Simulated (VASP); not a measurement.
**FeNi (Tetrataenite) under changes of volume**

One of the cells (11.721 Å³/atom); the others are scaled copies at fixed shape and fractional positions:

```
Ni Fe
1.0
     2.54978    0.00000    0.00000
     0.00000    2.54978    0.00000
     0.00000    0.00000    3.60572
Ni Fe
1 1
Direct
  0.50000 0.50000 0.50000
  0.00000 0.00000 0.00000
```

| Property | Result |
| --- | --- |
| Program | VASP 6.6.1 |
| Functional | PBE |
| Potentials or basis | VASP PAW PBE potentials, release 64 (Ni, Fe) |
| Cutoff | 520 eV |
| k mesh | 10 × 10 × 8 |
| Occupations | fermi-dirac, width 0.05 eV |
| Spin | collinear spin, ferromagnetic start |
| Starting moments | [1.0, 3.0] μB |

```csv
volume (Å³/atom),energy over the lowest point (meV/atom),pressure (GPa),moment (μB per cell)
10.802,?,?,?
11.032,4.54,5.3,3.27
11.261,0.00,1.1,3.29
11.721,7.55,-5.9,3.33
11.951,18.21,-8.8,3.36
12.181,32.72,-11.3,3.39
```

What does the run at 10.802 Å³/atom give?

Energy over the lowest point 15.66 meV/atom; pressure 10.1 GPa; moment 3.25 μB per cell.

Worked out: A Birch-Murnaghan fit of order 3 (a polynomial in V^(-2/3)) to the other rows has its minimum at 11.32 Å³/atom with B0 = V·E''(V) = 192 GPa and B' = 5.8 at fixed shape and positions, which overstates the stiffness. It gives 15.74 meV/atom at 10.802 Å³/atom, against the run's 15.66, and -dE/dV = 10.3 GPa, against 10.1. A straight line through the other rows of the moment, of slope 0.103 μB per Å³/atom, extrapolates to 3.24 μB, against the run's 3.25.

Energies are extrapolated to zero smearing.

Cost: 6 timed runs behind this (PBE equation of state; inputs of 2 atoms) took 56 s to 1.8 min of wall time each (median 70 s), on one MPI rank of Intel Xeon Platinum 8488C (Sapphire Rapids). Launch command: `mpirun -np 1 vasp_std > vasp.out`. The hosts were shared, so the times are rough.
